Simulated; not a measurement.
# Does relaxation matter for the field gradients of CsCdN3O6?

Start: a structure deposited in the COD, atoms as given.

```
CELL_PARAMETERS angstrom
3.86525 2.23160 3.13900
-3.86525 2.23160 3.13900
0.00000 -4.46321 3.13900
ATOMIC_POSITIONS crystal
Cs 0.55530 0.55530 0.55530
Cd 0.01940 0.01940 0.01940
N 0.03950 0.08980 0.48510
N 0.48510 0.03950 0.08980
N 0.08980 0.48510 0.03950
O 0.86990 0.00420 0.60950
O 0.60950 0.86990 0.00420
O 0.00420 0.60950 0.86990
O 0.24970 0.07700 0.57150
O 0.57150 0.24970 0.07700
O 0.07700 0.57150 0.24970
```

Atoms are numbered from 1 in the order listed; like atoms form one site, named after its first atom.

Level of theory: DFT, PBE, plane waves and PAW (field gradients read without the response of the frozen cores, which leaves them typically 4 to 6 % off), scalar-relativistic, 420 eV cutoff, Γ-centred 4×4×4 k-points, Fermi–Dirac smearing 0.02 eV.

The largest force at the start is 2.1 eV/Å. Relaxing the ions at fixed cell moves them by 0.357 Å at most (atom 7, O) and 0.203 Å rms. End positions:

```
CELL_PARAMETERS angstrom
3.86525 2.23160 3.13900
-3.86525 2.23160 3.13900
0.00000 -4.46321 3.13900
ATOMIC_POSITIONS crystal
Cs 0.55560 0.55560 0.55560
Cd 0.02000 0.02000 0.02000
N 0.03997 0.07122 0.47215
N 0.47215 0.03997 0.07122
N 0.07122 0.47215 0.03997
O 0.85057 0.06633 0.60434
O 0.60434 0.85057 0.06633
O 0.06633 0.60434 0.85057
O 0.24044 0.06828 0.58200
O 0.58200 0.24044 0.06828
O 0.06828 0.58200 0.24044
```

```json
{"site": "Cs", "atom": "1", "moved (Å)": "0.003", "first shell before": "12 O at 3.00–3.48 Å", "first shell after": "12 O at 3.13–3.29 Å", "V_zz before (10²¹ V/m²)": "-8.39", "η before": "0.00"}
{"site": "Cd", "atom": "2", "moved (Å)": "0.006", "first shell before": "6 O at 2.38–2.77 Å; also 3 N at 2.57 Å", "first shell after": "6 O at 2.46–2.69 Å, 3 N at 2.48 Å", "V_zz before (10²¹ V/m²)": "-6.05", "η before": "0.00"}
{"site": "N", "atom": "3", "moved (Å)": "0.123", "first shell before": "2 O at 1.24 Å, angle 117°", "first shell after": "2 O at 1.25–1.26 Å, angle 116°", "V_zz before (10²¹ V/m²)": "-10.57", "η before": "0.22"}
{"site": "O6", "atom": "6", "moved (Å)": "0.357", "first shell before": "1 N at 1.24 Å", "first shell after": "1 N at 1.26 Å", "V_zz before (10²¹ V/m²)": "-17.47", "η before": "0.68"}
{"site": "O9", "atom": "9", "moved (Å)": "0.090", "first shell before": "1 N at 1.24 Å", "first shell after": "1 N at 1.25 Å", "V_zz before (10²¹ V/m²)": "-18.69", "η before": "0.60"}
```

(1) What are V_zz and η after the relaxation?

Answers

(1) 

```csv
site,atom,V_zz after,η after,change of V_zz
Cs,1,-0.28,0.00,+8.11
Cd,2,-2.59,0.00,+3.46
N,3,-10.28,0.20,+0.29
O6,6,-17.35,0.78,+0.12
O9,9,-18.92,0.58,-0.23
```

The largest change of V_zz is on Cs, from -8.39 to -0.28. In per cent, |V_zz| changes by -97 on Cs, -57 on Cd, -3 on N, -1 to +1 on O (all sites that start above 0.5).

Without spin–orbit coupling (the program notes it for Cd and Cs) the gradients can shift by some per cent, and by up to a factor of two, as the program warns.

Of two timed runs behind this (inputs of 11 atoms), the shorter needed 3.9 s of wall time and the longer 30 s, on one thread of AMD EPYC 9R45 (Zen 5). Launch command: `dft run input.yaml --threads 1 --pin off --max-ram 3072MiB --backend cpu --events-out ev --progress --plain --runs-dir out`. The hosts were shared with other jobs. The program was a development build.
